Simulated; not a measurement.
Runs of the program on Sb. The structure is cubic, space group Im-3m (No. 229). Conventional cell: a = 3.743 Å, b = 3.743 Å, c = 3.743 Å, α = 90.00°, β = 90.00°, γ = 90.00°. Around Sb (site symmetry m-3m) lie 8 Sb at 3.24 Å. This isn't the form of Sb at room conditions, which is rhombohedral.

| task | level | cutoff (eV) | smearing | basis error allowed | gap on the mesh (eV) | pressure (GPa) | V0 of scaled cells (Å³/atom) | B0 (GPa) |
| --- | --- | --- | --- | --- | --- | --- | --- | --- |
| equation of state | LDA | - | fermi-dirac 0.05 eV | 0.001 eV/atom | - | - | (b) | 70 |
| equation of state | r2SCAN | - | fermi-dirac 0.05 eV | 0.001 eV/atom | - | - | (a) | 61 |
| single point | PBEsol | 172 | gaussian 0.02 eV | 0.001 eV/atom | none | 0.0 | - | - |
| single point | LDA | 172 | gaussian 0.1 eV | 0.001 eV/atom | none | -1.2 | - | - |
| single point | PBEsol | 172 | fermi-dirac 0.05 eV | 0.001 eV/atom | none | 0.0 | - | - |
| equation of state | PBEsol | - | fermi-dirac 0.05 eV | 0.0005 eV/atom | - | - | 26.21 | 67 |
| equation of state | PBEsol | - | fermi-dirac 0.05 eV | 0.001 eV/atom | - | - | 26.21 | 67 |
| band structure | r2SCAN | 172 | fermi-dirac 0.05 eV | 0.001 eV/atom | - | 2.5 | - | - |

Alike in all rows: potentials or basis all-electron LAPW, scalar-relativistic; no spin polarisation; cell as given; k mesh 10 × 10 × 10.

**Question.** Estimate the missing entries.

**Answer.** (a) 27.22; (b) 25.75.

A k mesh can miss the band edges, and the runs leave out spin-orbit coupling on Sb.

A gap of «none» marks a metal or a gap under the smearing width.

Not every run made on this cell is shown here.

Wall times: PBEsol single point (2 runs), 3 to 3.1 s each; LDA single point, 3.2 s; r2SCAN band structure, 5.4 s; LDA equation of state, 8.5 s; r2SCAN equation of state, 12 s; PBEsol equation of state (2 runs), 8.5 to 24 s each. They ran on one thread of various AMD EPYC, Arm Neoverse and Intel Xeon processors. This isn't a like-for-like benchmark. The hosts were shared, so the times are rough. The program was a development build.
